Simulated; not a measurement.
# BeH8N2F4: a single-point run

Aim: the field gradients at the nuclei of BeH8N2F4, from a sound single-point run.

Program: an electronic-structure code. Level of theory: DFT, PBE, plane-wave PAW, default files, scalar-relativistic. These are calculated values, not measurements.

### Step 1. The structure to begin with

Symmetry: Pnma, No. 62, orthorhombic system. The conventional cell has a = 7.514 Å, b = 6.105 Å, c = 10.582 Å, α = 90.00°, β = 90.00°, γ = 90.00°. Be (site symmetry m) has 4 F at 1.56 to 1.57 Å as nearest neighbours. H (site symmetry 1) is surrounded by 1 N at 1.03 Å. Around H (site symmetry 1) lie 1 N at 1.04 Å. H (site symmetry m) has 1 N at 1.05 Å as nearest neighbours. Around H (site symmetry m) lie 1 N at 1.02 Å. Around H (site symmetry m) lie 1 N at 1.03 Å. H (site symmetry m) is surrounded by 1 N at 1.06 Å. N (site symmetry m) has 4 H at 1.03 to 1.05 Å as nearest neighbours. Only part of the 12 independent sites is listed.

Coordinates:

```
CELL_PARAMETERS angstrom
7.51369 0.00000 0.00000
0.00000 6.10482 0.00000
0.00000 0.00000 10.58200
ATOMIC_POSITIONS crystal
Be 0.75042 0.75000 0.58276
Be 0.24958 0.25000 0.41724
Be 0.25042 0.75000 0.91724
Be 0.74958 0.25000 0.08276
H 0.16966 0.38747 0.03658
H 0.61382 0.61374 0.17462
H 0.42044 0.75000 0.13605
H 0.38618 0.11374 0.82538
H 0.83034 0.88747 0.96342
H 0.38341 0.75000 0.66924
H 0.07956 0.25000 0.63605
H 0.50294 0.25000 0.71488
H 0.00294 0.25000 0.78512
H 0.66791 0.75000 0.88531
H 0.99706 0.75000 0.21488
H 0.83034 0.61253 0.96342
H 0.49706 0.75000 0.28512
H 0.92044 0.75000 0.36395
H 0.57956 0.25000 0.86395
H 0.61382 0.88626 0.17462
H 0.61659 0.25000 0.33076
H 0.88341 0.75000 0.83076
H 0.33209 0.25000 0.11469
H 0.88618 0.11374 0.67462
H 0.33034 0.61253 0.53658
H 0.11659 0.25000 0.16925
H 0.11382 0.61374 0.32538
H 0.66966 0.38747 0.46342
H 0.66966 0.11253 0.46342
H 0.11382 0.88626 0.32538
H 0.83209 0.25000 0.38531
H 0.33034 0.88747 0.53658
H 0.16791 0.75000 0.61469
H 0.16966 0.11253 0.03658
H 0.38618 0.38626 0.82538
H 0.88618 0.38626 0.67462
N 0.46470 0.25000 0.80786
N 0.19586 0.25000 0.09044
N 0.03530 0.75000 0.30786
N 0.69586 0.25000 0.40956
N 0.96470 0.25000 0.69214
N 0.80414 0.75000 0.90956
N 0.53530 0.75000 0.19214
N 0.30414 0.75000 0.59044
F 0.28174 0.25000 0.56304
F 0.95503 0.75000 0.61399
F 0.67127 0.96483 0.63895
F 0.82873 0.03517 0.13895
F 0.45503 0.75000 0.88601
F 0.32873 0.03517 0.36105
F 0.67127 0.53517 0.63895
F 0.04497 0.25000 0.38601
F 0.21826 0.75000 0.06304
F 0.78174 0.25000 0.93696
F 0.82873 0.46483 0.13895
F 0.32873 0.46483 0.36105
F 0.54497 0.25000 0.11399
F 0.17127 0.53517 0.86105
F 0.17127 0.96483 0.86105
F 0.71826 0.75000 0.43696
```

### Step 2. The calculation

File input.yaml:

```yaml
crystal:
  lattice:
    - [7.513687, 0.0, 0.0]
    - [0.0, 6.104816, 0.0]
    - [0.0, 0.0, 10.581997]
  atoms:
    - { symbol: Be, position: [0.750422, 0.75, 0.582764] }
    - { symbol: Be, position: [0.249578, 0.25, 0.417236] }
    - { symbol: Be, position: [0.250422, 0.75, 0.917236] }
    - { symbol: Be, position: [0.749578, 0.25, 0.082764] }
    - { symbol: H, position: [0.169662, 0.387473, 0.036577] }
    - { symbol: H, position: [0.613818, 0.613744, 0.174623] }
    - { symbol: H, position: [0.420442, 0.75, 0.136052] }
    - { symbol: H, position: [0.386182, 0.113744, 0.825377] }
    - { symbol: H, position: [0.830338, 0.887473, 0.963423] }
    - { symbol: H, position: [0.38341, 0.75, 0.669245] }
    - { symbol: H, position: [0.079558, 0.25, 0.636052] }
    - { symbol: H, position: [0.502938, 0.25, 0.71488] }
    - { symbol: H, position: [0.002938, 0.25, 0.78512] }
    - { symbol: H, position: [0.667907, 0.75, 0.885312] }
    - { symbol: H, position: [0.997062, 0.75, 0.21488] }
    - { symbol: H, position: [0.830338, 0.612527, 0.963423] }
    - { symbol: H, position: [0.497062, 0.75, 0.28512] }
    - { symbol: H, position: [0.920442, 0.75, 0.363948] }
    - { symbol: H, position: [0.579558, 0.25, 0.863948] }
    - { symbol: H, position: [0.613818, 0.886256, 0.174623] }
    - { symbol: H, position: [0.61659, 0.25, 0.330755] }
    - { symbol: H, position: [0.88341, 0.75, 0.830755] }
    - { symbol: H, position: [0.332093, 0.25, 0.114688] }
    - { symbol: H, position: [0.886182, 0.113744, 0.674623] }
    - { symbol: H, position: [0.330338, 0.612527, 0.536577] }
    - { symbol: H, position: [0.11659, 0.25, 0.169245] }
    - { symbol: H, position: [0.113818, 0.613744, 0.325377] }
    - { symbol: H, position: [0.669662, 0.387473, 0.463423] }
    - { symbol: H, position: [0.669662, 0.112527, 0.463423] }
    - { symbol: H, position: [0.113818, 0.886256, 0.325377] }
    - { symbol: H, position: [0.832093, 0.25, 0.385312] }
    - { symbol: H, position: [0.330338, 0.887473, 0.536577] }
    - { symbol: H, position: [0.167907, 0.75, 0.614688] }
    - { symbol: H, position: [0.169662, 0.112527, 0.036577] }
    - { symbol: H, position: [0.386182, 0.386256, 0.825377] }
    - { symbol: H, position: [0.886182, 0.386256, 0.674623] }
    - { symbol: "N", position: [0.464698, 0.25, 0.807861] }
    - { symbol: "N", position: [0.195855, 0.25, 0.090437] }
    - { symbol: "N", position: [0.035302, 0.75, 0.307861] }
    - { symbol: "N", position: [0.695855, 0.25, 0.409563] }
    - { symbol: "N", position: [0.964698, 0.25, 0.692139] }
    - { symbol: "N", position: [0.804145, 0.75, 0.909563] }
    - { symbol: "N", position: [0.535302, 0.75, 0.192139] }
    - { symbol: "N", position: [0.304145, 0.75, 0.590437] }
    - { symbol: F, position: [0.281741, 0.25, 0.563043] }
    - { symbol: F, position: [0.955032, 0.75, 0.613986] }
    - { symbol: F, position: [0.671272, 0.964835, 0.638951] }
    - { symbol: F, position: [0.828728, 0.035165, 0.138951] }
    - { symbol: F, position: [0.455032, 0.75, 0.886014] }
    - { symbol: F, position: [0.328728, 0.035165, 0.361049] }
    - { symbol: F, position: [0.671272, 0.535165, 0.638951] }
    - { symbol: F, position: [0.044968, 0.25, 0.386014] }
    - { symbol: F, position: [0.218259, 0.75, 0.063043] }
    - { symbol: F, position: [0.781741, 0.25, 0.936957] }
    - { symbol: F, position: [0.828728, 0.464835, 0.138951] }
    - { symbol: F, position: [0.328728, 0.464835, 0.361049] }
    - { symbol: F, position: [0.544968, 0.25, 0.113986] }
    - { symbol: F, position: [0.171272, 0.535165, 0.861049] }
    - { symbol: F, position: [0.171272, 0.964835, 0.861049] }
    - { symbol: F, position: [0.718259, 0.75, 0.436957] }
kpoints:
  mp_grid: { grid: [1, 1, 1] }
scf:
  occupations: { method: fermi_dirac, width: 0.02 }
  max_iter: 50
hamiltonian:
  xc: pbe
  pseudopotentials: { kind: paw }
output:
  forces: true
  stress: true
  populations: true
  efg:
    quadrupole_moments_barn: { Be: 0.05288, H: 0.00285783, "N": 0.02044 }
    contact_densities: true
```

The run is started by

```console
> dft run input.yaml --threads 1 --pin off --max-ram 2560MiB --backend cpu --events-out ev --progress --plain --runs-dir out
```

Q: Will this input give a usable result? If not, why, and what should change?

This run ends as converged. That alone doesn't make the input a sound one.

The suspect setting: kpoints.mp_grid.grid is [1, 1, 1]. The zone is sampled at a single point, which suits only large cells or molecules.

Run again and compare: set kpoints.mp_grid.grid to [3, 4, 2].

Of two timed runs behind this (inputs of 60 atoms), the shorter took 18 s of wall time and the longer 3 min, on one thread of Arm Neoverse N1. The hosts were shared, so the times are rough. The program was a development build.
